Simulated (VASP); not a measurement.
# A machine-learned force field tested on fresh DFT frames: assorted systems

PBE, machine-learned force field (refit, tested on fresh DFT frames), VASP 6.6.1. Cutoff, mesh and other numerical settings are chosen for each system.

| System | Space group | Temperature the field is meant for (K) | Force error on fresh DFT frames (meV/Å) | Energy error on fresh frames (meV/atom) | Stress error on fresh frames (kbar) | Force error on the frames not used to choose settings (meV/Å) |
|---|---|---|---|---|---|---|
| MgH₂ | Pa-3 | 500 | 18.2 | 0.20 | 1.01 | 17.4 |
| MgH₂ | Pbcn | 300 | 21.6 | 0.62 | 1.02 | 22.7 |
| MgH₂ | Pnma | 300 | 19.3 | 1.41 | 0.79 | 19.7 |
| Li | I-43d | 300 | 4.9 | 0.16 | 0.29 | 4.1 |
| Li | Fm-3m | 300 | 4.2 | 0.07 | 0.12 | 4.1 |
| Li | Im-3m | 300 | 11.1 | 1.52 | 0.64 | 11.2 |
| Na | I-43d | 240 | 2.5 | 0.08 | 0.06 | 2.4 |
| Na | Im-3m | 240 | 2.7 | 0.06 | 0.08 | 2.4 |
| Na | Pnma | 240 | 6.9 | 0.75 | 1.01 | 6.5 |

Over these 9 rows, stress error on fresh frames rises as force error on fresh DFT frames rises (rank correlation 0.92).

Limits: noted for MgH₂, Li, Na: the test rests on 8 frames at one temperature; noted for MgH₂, Li: the test rests on 14 frames at one temperature.

## Input for Li (I-43d)

INCAR.step1:
```
ML_LMLFF = T ; ML_MODE = refit
LWAVE = F ; LCHARG = F
```

INCAR.step2:
```
ML_LMLFF = T ; ML_MODE = run
LWAVE = F ; LCHARG = F
IBRION = 0 ; NSW = 4000
POTIM = 1.5 ; TEBEG = 300
TEEND = 300 ; ISYM = 0
MDALGO = 3 ; LANGEVIN_GAMMA = 10
ISIF = 2 ; RANDOM_SEED = 4711 0 0
ML_OUTBLOCK = 10 ; ML_IERR = 50
```

INCAR.step3:
```
PREC = Normal ; ENCUT = 200
EDIFF = 1E-6 ; ISMEAR = 1
SIGMA = 0.25 ; ALGO = Normal
LREAL = Auto ; LASPH = T
NELM = 80 ; NELMIN = 4
LWAVE = F ; LCHARG = F
GGA = PE ; KPAR = 4
IBRION = 11 ; ISIF = 2
NSW = 8 ; ISYM = 0
```

INCAR.step4:
```
ML_LMLFF = T ; ML_MODE = run
LWAVE = F ; LCHARG = F
IBRION = 11 ; ISIF = 2
NSW = 8 ; ISYM = 0
ML_IERR = 1 ; ML_OUTPUT_MODE = 1
```

KPOINTS.step1:
```
k-points
0
Gamma
  1 1 1
```

KPOINTS.step3:
```
k-points
0
Monkhorst-Pack
  4 4 4
```

POSCAR.step1:
```
Li
1.0
    6.8648002000      0.0000000000      0.0000000000
    0.0000000000      6.8648002000      0.0000000000
    0.0000000000      0.0000000000      6.8648002000
Li
16
Direct
    0.0057997150      0.5057997150      0.9942002850
    0.5057997150      0.0057997150      0.4942002850
    0.7557997150      0.2557997150      0.2442002850
    0.2557997150      0.7557997150      0.7442002850
    0.2442002850      0.2442002850      0.2442002850
    0.7442002850      0.7442002850      0.7442002850
    0.9942002850      0.0057997150      0.5057997150
    0.4942002850      0.5057997150      0.0057997150
    0.5057997150      0.9942002850      0.0057997150
    0.0057997150      0.4942002850      0.5057997150
    0.4942002850      0.4942002850      0.4942002850
    0.9942002850      0.9942002850      0.9942002850
    0.2557997150      0.2442002850      0.7557997150
    0.7557997150      0.7442002850      0.2557997150
    0.2442002850      0.7557997150      0.2557997150
    0.7442002850      0.2557997150      0.7557997150
```

POSCAR.step2:
```
Li
1.0
    6.864821301123      0.000000000000      0.000000000000
    0.000000000000      6.864821301123      0.000000000000
    0.000000000000      0.000000000000      6.864821301123
Li
16
Direct
    0.005799715000      0.505799715000      0.994200285000
    0.505799715000      0.005799715000      0.494200285000
    0.755799715000      0.255799715000      0.244200285000
    0.255799715000      0.755799715000      0.744200285000
    0.244200285000      0.244200285000      0.244200285000
    0.744200285000      0.744200285000      0.744200285000
    0.994200285000      0.005799715000      0.505799715000
    0.494200285000      0.505799715000      0.005799715000
    0.505799715000      0.994200285000      0.005799715000
    0.005799715000      0.494200285000      0.505799715000
    0.494200285000      0.494200285000      0.494200285000
    0.994200285000      0.994200285000      0.994200285000
    0.255799715000      0.244200285000      0.755799715000
    0.755799715000      0.744200285000      0.255799715000
    0.244200285000      0.755799715000      0.255799715000
    0.744200285000      0.255799715000      0.755799715000
```

POSCAR.step3:
```
Li
1.0
    6.864821000000      0.000000000000      0.000000000000
    0.000000000000      6.864821000000      0.000000000000
    0.000000000000      0.000000000000      6.864821000000
Li
16
Direct
   -0.031736890000      0.524174260000      0.966315960000
    0.473675670000     -0.009026260000      0.471727540000
    0.764241130000      0.201232480000      0.206121180000
    0.262121960000      0.710110780000      0.701539090000
    0.248531900000      0.236196950000      0.188990930000
    0.760562440000      0.717027580000      0.717518580000
    1.029679650000     -0.062954380000      0.453834010000
    0.542521220000      0.441330380000     -0.025155480000
    0.508407540000      0.981846760000     -0.074772240000
   -0.008379850000      0.483160130000      0.444778140000
    0.480733410000      0.439022270000      0.489653260000
    0.979701390000      0.967425570000      0.940690280000
    0.234181580000      0.235794200000      0.761857220000
    0.720548310000      0.737354850000      0.293337950000
    0.297753570000      0.735836770000      0.157108950000
    0.794967600000      0.242452070000      0.694304110000
```

POSCAR.test:
```
  0.076681140000    0.340264450000    0.996016470000
  0.573140830000   -0.156584940000    0.486244380000
  0.819158640000    0.051515780000    0.189856740000
  0.324078620000    0.586449640000    0.669813910000
  0.331984030000    0.021886210000    0.189762240000
  0.828854580000    0.556934670000    0.688069470000
  1.065220570000   -0.143844940000    0.468544290000
  0.571336180000    0.342366580000   -0.041929820000
  0.551229320000    0.800207120000   -0.069282270000
  0.056254260000    0.307209440000    0.424400550000
  0.588858160000    0.261986000000    0.465832980000
  1.057693370000    0.830824140000    0.946481120000
  0.274353100000    0.109644480000    0.689842530000
  0.814150520000    0.584878930000    0.231726160000
  0.294681450000    0.582538500000    0.263613160000
  0.816197000000    0.080570640000    0.718635960000

  0.067422050000    0.307669320000    0.794465010000
  0.550561030000   -0.156884210000    0.341126000000
  0.804904580000    0.068155690000    0.096097610000
  0.361333940000    0.571585300000    0.563577830000
  0.269103260000    0.095357000000    0.135761110000
  0.770364890000    0.566677000000    0.573866740000
  1.065704240000   -0.199925730000    0.347922450000
  0.542221800000    0.317059730000   -0.134250840000
  0.554960600000    0.877230980000   -0.163207530000
  0.025944730000    0.387618890000    0.314072160000
  0.557953000000    0.338367490000    0.310212690000
  1.042497960000    0.836134680000    0.788765090000
  0.318722280000    0.090478080000    0.575234700000
  0.798601770000    0.599900500000    0.041180290000
  0.321628350000    0.611716870000    0.063142230000
  0.816838440000    0.098819300000    0.554915290000

  0.043136830000    0.436812490000    0.903509960000
  0.522305990000   -0.051201760000    0.404851380000
  0.775873490000    0.183849910000    0.145364670000
  0.306452070000    0.668658980000    0.625054140000
  0.269953770000    0.136717310000    0.098841690000
  0.820846820000    0.691350300000    0.644005410000
  1.054572840000   -0.073046920000    0.373121710000
  0.537396970000    0.428862210000   -0.133753050000
  0.569183600000    0.967197820000   -0.135423790000
  0.042666500000    0.459444210000    0.340871420000
  0.511204140000    0.399062760000    0.376463060000
  1.040225280000    0.934755040000    0.873397880000
  0.273921740000    0.154370650000    0.650610270000
  0.758130110000    0.687964600000    0.092593250000
  0.311765880000    0.716947930000    0.116915700000
  0.814226780000    0.186568710000    0.603336240000

  0.013185570000    0.416244330000    0.791835040000
  0.509613260000   -0.058230280000    0.344483930000
  0.746370340000    0.192372790000    0.128417980000
  0.249050550000    0.715760310000    0.619052890000
  0.303514910000    0.187687480000    0.033645470000
  0.813015950000    0.698832310000    0.575616810000
  1.074424200000   -0.057790390000    0.284610990000
  0.547501010000    0.413575830000   -0.234304260000
  0.563165510000    0.884863330000   -0.201414450000
  0.008337810000    0.413075000000    0.345624830000
  0.496105640000    0.454561280000    0.340272790000
  1.011372880000    0.911534040000    0.876457400000
  0.247629180000    0.146045790000    0.600835690000
  0.727965380000    0.675948930000    0.143945260000
  0.302197300000    0.611408340000    0.030789140000
  0.802119710000    0.118550670000    0.572040490000

  0.071085960000    0.326623500000    0.785479660000
  0.571332690000   -0.160103200000    0.301404980000
  0.793604450000    0.079796970000    0.021681270000
  0.321991650000    0.568154690000    0.534638290000
  0.333090140000    0.090105890000   -0.033863690000
  0.859377580000    0.570446750000    0.505414980000
  1.092660060000   -0.146888760000    0.301355710000
  0.645691210000    0.371856180000   -0.264774810000
  0.618809900000    0.787495120000   -0.249467710000
  0.066467200000    0.292387380000    0.242689850000
  0.549442600000    0.367447700000    0.268674940000
  1.087321620000    0.838869460000    0.744420580000
  0.356418390000    0.101715090000    0.533443130000
  0.847452380000    0.572654730000    0.058433760000
  0.326269350000    0.590635490000    0.020597880000
  0.834398160000    0.115313690000    0.521581600000

  0.207552280000    0.329529350000    0.731752020000
  0.721461320000   -0.111556750000    0.251844020000
  0.923967140000    0.154735120000   -0.042056270000
  0.466859370000    0.622737350000    0.491833100000
  0.405167510000    0.062274190000   -0.018059650000
  0.904357830000    0.584228470000    0.485615030000
  1.154158130000   -0.173958100000    0.280172920000
  0.612197340000    0.333996590000   -0.276147230000
  0.734350860000    0.875661010000   -0.257856060000
  0.174775350000    0.318490210000    0.219903300000
  0.603659710000    0.320988640000    0.273911220000
  1.166464110000    0.834108890000    0.767278850000
  0.426288410000    0.070253310000    0.494046790000
  0.884613140000    0.585389770000    0.008932060000
  0.419235490000    0.593356260000   -0.001404310000
  0.907401890000    0.160938150000    0.516307860000

  0.140584470000    0.325394370000    0.785612790000
  0.657731110000   -0.226195520000    0.274052820000
  0.876153700000    0.035428490000   -0.027686190000
  0.333852880000    0.520483480000    0.473127850000
  0.388511520000    0.017968160000   -0.005495600000
  0.911862640000    0.497339590000    0.486501950000
  1.109551010000   -0.193886220000    0.280007550000
  0.603516990000    0.336374290000   -0.190294110000
  0.600293800000    0.748677800000   -0.286835820000
  0.149662120000    0.286367630000    0.208153000000
  0.612710390000    0.293835040000    0.242784680000
  1.077865610000    0.775706770000    0.709994600000
  0.366578210000    0.065959350000    0.526864740000
  0.868469790000    0.562277210000    0.000921870000
  0.372629900000    0.592387020000    0.035744230000
  0.845656040000    0.075332560000    0.547433520000
```

1 further input file isn't shown.

Commands (each step's output is kept before the next begins):
```
cat potpaw_PBE.64/Li/POTCAR > POTCAR
cp ../ML_AB.train ML_AB
cp INCAR.step1 INCAR
cp KPOINTS.step1 KPOINTS
cp POSCAR.step1 POSCAR
mpirun -np 4 vasp_gam > vasp.out
cp ML_FFN ../ML_FF.fit
cp ML_FFN ML_FF
cp INCAR.step2 INCAR
cp POSCAR.step2 POSCAR
mpirun -np 4 vasp_gam > vasp.out
# POSCAR.test: 7 further structures after the one in POSCAR, taken evenly from XDATCAR of a force-field run
cp INCAR.step3 INCAR
cp KPOINTS.step3 KPOINTS
cp POSCAR.step3 POSCAR
mpirun -np 4 vasp_std < POSCAR.test > vasp.out
# POSCAR.test: 7 further structures after the one in POSCAR, taken evenly from XDATCAR of a force-field run
cp INCAR.step4 INCAR
cp KPOINTS.step1 KPOINTS
mpirun -np 4 vasp_gam < POSCAR.test > vasp.out
```

Cost: 9 timed runs behind this (inputs of 16 to 72 atoms) needed 28 s to 6.1 min of wall time each (median 49 s), on 4 to 8 MPI ranks of various AMD EPYC and Intel Xeon processors. The hosts were shared with other jobs, which can slow a run.
